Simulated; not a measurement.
Compressing TiOs

Computed with an electronic-structure code, DFT PBEsol, scalar-relativistic, plane waves, PAW. Run with 420 eV cutoff, 14×14×14 k-mesh, Gaussian smearing of 0.10 eV, no spin polarisation.

Reference structure (relaxed):

```
CELL_PARAMETERS angstrom
3.06207 0.00000 0.00000
0.00000 3.06207 0.00000
0.00000 0.00000 3.06207
ATOMIC_POSITIONS crystal
Ti 0.50000 0.50000 0.50000
Os 0.00000 0.00000 0.00000
```

Cell and atoms are relaxed at each pressure within the symmetry of the start, at zero temperature, so transitions that lower the symmetry aren't seen. The k-mesh given is that at zero pressure and may differ at others. a, b and c are the lengths of the cell vectors above.

Spin–orbit coupling is left out, which can shift energies with elements as heavy as these.

```
P (GPa) V (Å³/atom) V/V0  a (Å) b (Å) c (Å)
     -3        14.52  1.012  3.074  3.074  3.074
      0        14.36  1.000  3.062  3.062  3.062
      3        14.20  0.989  3.051  3.051  3.051
      8        13.96  0.972  3.033  3.033  3.033
     15        13.65  0.951  3.011  3.011  3.011
     30        13.08  0.911  2.969  2.969  2.969
     60        12.22  0.851  2.902  2.902  2.902
```

Question: What bulk modulus and pressure derivative fit these points?

Answer: A third-order Birch–Murnaghan fit gives B0 = 268 GPa and B0' = 4.1.

Timing: 7 of the runs behind this (inputs of 2 atoms) needed 13 to 21 s of wall time each (median 16 s), on one thread of Arm Neoverse V1 or Intel Xeon Platinum 8259CL (Skylake/Cascade Lake). Among them: PBEsol cell relaxation, 20 s. The hosts were shared with other jobs. The program was a development build.
